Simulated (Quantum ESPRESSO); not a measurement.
# RbH under changes of volume

One of the cells (27.503 Å³/atom); the others are scaled copies at fixed shape and fractional positions:

```xyz
2
Lattice="0.0000 3.0185 3.0185 3.0185 0.0000 3.0185 3.0185 3.0185 0.0000" Properties=species:S:1:pos:R:3 pbc="T T T"
Rb    0.0000    0.0000    0.0000
H     3.0185    3.0185    3.0185
```

```yaml
Program: Quantum ESPRESSO 7.5
Functional: LDA
Potentials_or_basis: GBRV 1.5 LDA
Cutoff: 612 eV
Density_cutoff: 4898 eV
k_mesh: 8 × 8 × 8
Occupations: fermi-dirac, width 0.05 eV
Spin: no spin polarisation
```

```tsv
volume (Å³/atom)	energy over the lowest point (meV/atom)	pressure (GPa)	gap on the mesh (eV)
25.852	0.00	-0.9	2.49
26.402	3.36	-1.1	2.51
26.953	7.47	-1.3	2.52
27.503	12.24	-1.5	2.54
28.053	17.61	-1.7	2.55
28.603	23.55	-1.8	2.56
29.153	?	?	?
```

Q: What does the run at 29.153 Å³/atom give?

A: Energy over the lowest point 29.93 meV/atom; pressure -1.9 GPa; gap on the mesh 2.56 eV.

Worked out: A Birch-Murnaghan fit of order 3 (a polynomial in V^(-2/3)) to the other rows has no minimum within the range. It gives 29.99 meV/atom at 29.153 Å³/atom, against the run's 29.93, and -dE/dV = -1.9 GPa, against -1.9. A straight line through the other rows of the gap, of slope 0.693 eV per unit of ln V (its deformation potential), extrapolates to 2.58 eV, against the run's 2.56.

Energies are extrapolated to zero smearing.

A mesh can miss the band edges. Spin-orbit coupling on Rb is left out.

Timing: 7 timed runs behind this (LDA single point; inputs of 2 atoms) took 5.9 to 6.9 s of wall time each (median 6.3 s), on 2 MPI ranks of Arm Neoverse V2. Launch command: `OMP_NUM_THREADS=1 mpirun -n 2 pw.x -nk 2 -in pw.in > pw.out`. The hosts were shared with other jobs.
